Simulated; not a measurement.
**TlNiF3: which magnetic state is lowest?**

These are results of DFT r2SCAN, scalar-relativistic, plane waves, PAW, not measurements.

```xyz
5
Lattice="4.0874 0.0000 0.0000 0.0000 4.0874 0.0000 0.0000 0.0000 4.0874" Properties=species:S:1:pos:R:3 pbc="T T T"
Tl    2.0437    2.0437    2.0437
Ni    0.0000    0.0000    0.0000
F     2.0437    0.0000    0.0000
F     0.0000    2.0437    0.0000
F     0.0000    0.0000    2.0437
```

The plane-wave cutoff is 500 eV, the Γ-centred k-mesh is 8×8×8 and the occupation rule is Gaussian smearing, 0.02 eV. The list of starting moments (μB, in atom order) is 0 2 0 0 0 and the check for lower electronic states after the SCF is asked for but not made.

All runs keep this geometry, which isn't relaxed for the lowest state (largest force there 0.000 eV/Å, pressure -0.6 GPa) and needn't be a stable compound; relaxing each order can shift differences of a few meV. A propagation vector, in units of the reciprocal vectors, doubles the cell, which takes an equally dense mesh. Site moments are spin moments in atom-centred spheres that scale with the neighbour distance. The states are those that the runs reached from these starts; a lower one can exist.

Question: Starts tried: no spin; ferromagnetic; antiferromagnetic, doubled cell, propagation vector (1/2, 1/2, 1/2). Which state comes out lowest, and what are the moments?

Answer: The lowest state is antiferromagnetic, reached from the start “antiferromagnetic, doubled cell, propagation vector (1/2, 1/2, 1/2)”, with site moments (μB) Ni +1.70, Ni -1.70.

| start | ends | energy above lowest (meV/atom) | site moments (μB) | gap on mesh (eV) | P (GPa) |
| --- | --- | --- | --- | --- | --- |
| no spin | non-magnetic | 306 | none over 0.05 | metal | -2.8 |
| ferromagnetic | ferromagnetic | 18.9 | Ni +1.75, F +0.06 (×3) | 2.26 | 0.0 |
| antiferromagnetic, doubled cell, propagation vector (1/2, 1/2, 1/2) | antiferromagnetic | 0.00 | Ni +1.70, Ni -1.70 | 2.72 | -0.6 |

Symmetry holds off the tilts and polar distortions that many cubic perovskites undergo.

Cost: 3 runs of about 2.3 core-minutes in all, on Arm Neoverse V1 (shared hosts).